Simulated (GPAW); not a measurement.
Here is a GPAW 26.7.0 calculation.

File run.py:

```python
from ase.dft.bandgap import bandgap
from ase.io import read, write
from ase.units import GPa
from gpaw import GPAW, PW, setup_paths

setup_paths.insert(0, '.')

atoms = read('HgS.xyz')

calc = GPAW(mode=PW(600),
            xc='BLYP',
            kpts={'size': (8, 8, 8), 'gamma': True},
            occupations={'name': 'fermi-dirac', 'width': 0.05},
            nbands=18,
            convergence={'density': 1e-05, 'energy': 1e-05},
            eigensolver='davidson',
            maxiter=150,
            txt='gpaw.txt')
atoms.calc = calc
energy = atoms.get_potential_energy()
forces = atoms.get_forces()
stress = atoms.get_stress()
calc.write('gs.gpw')
write('result.traj', atoms)
print(f'Energy: {energy:.6f} eV')
print('Forces (eV/A):')
print(forces.round(4))
print('Stress (GPa):', (stress / GPa).round(3))
print('Fermi level:', round(calc.get_fermi_level(), 4), 'eV')
print(f'Gap: {bandgap(calc)[0]:.4f} eV, direct: {bandgap(calc, direct=True)[0]:.4f} eV')

path = atoms.cell.bandpath('GXWKGLUWLK,UX', npoints=60, eps=1e-4)
bs_calc = calc.fixed_density(kpts=path, symmetry='off', nbands=29,
                             convergence={'bands': 'CBM+6.0', 'eigenstates': 1e-6}, txt='bands.txt')
bs = bs_calc.band_structure()
bs.write('bs.json')
print(f'Gap on the path: {bandgap(bs_calc)[0]:.4f} eV')
```

Contents of HgS.xyz:

```xyz
2
Lattice="0.0000000000 2.7907650000 2.7907650000 2.7907650000 0.0000000000 2.7907650000 2.7907650000 2.7907650000 0.0000000000" Properties=species:S:1:pos:R:3 pbc="T T T"
Hg     0.0000000000      0.0000000000      0.0000000000
S      2.7907650000      2.7907650000      2.7907650000
```

Potentials or basis: PAW data sets generated in the run's folder for this functional, pw.

Launch:

```sh
$ gpaw-setup -f BLYP Hg S
$ OMP_NUM_THREADS=1 python run.py
```

What does it give for the pressure?

5.1 GPa.

Estimate the band gap along the path.

none (metal or under the smearing width).

Levels at the corners of the path, in eV from the Fermi level:
| point | band 10 | band 11 | band 12 | band 13 | band 14 | band 15 |
| --- | --- | --- | --- | --- | --- | --- |
| Γ | -1.22 | -1.22 | -1.22 | -0.81 | 9.73 | 9.73 |
| X | -4.20 | -2.39 | -2.39 | -1.55 | 6.99 | 9.07 |
| W | -3.53 | -3.15 | -3.15 | 2.17 | 6.37 | 7.53 |
| K | -3.98 | -3.52 | -1.44 | 0.89 | 6.55 | 8.12 |
| Γ | -1.22 | -1.22 | -1.22 | -0.81 | 9.73 | 9.73 |
| L | -4.86 | 0.11 | 0.11 | 3.37 | 4.73 | 5.69 |
| U | -3.98 | -3.52 | -1.44 | 0.89 | 6.55 | 8.12 |
| W | -3.53 | -3.15 | -3.15 | 2.17 | 6.37 | 7.53 |
| L | -4.86 | 0.11 | 0.11 | 3.37 | 4.73 | 5.69 |
| K | -3.98 | -3.52 | -1.44 | 0.89 | 6.55 | 8.12 |
| U | -3.98 | -3.52 | -1.44 | 0.89 | 6.55 | 8.12 |
| X | -4.20 | -2.39 | -2.39 | -1.55 | 6.99 | 9.07 |

Caveat: spin-orbit coupling is left out, which moves the levels of the heavy elements.

Timing: the BLYP band structure behind this (2 atoms in its input) needed 78 s of wall time on one thread of Arm Neoverse N1. The host was shared, so the time is rough.
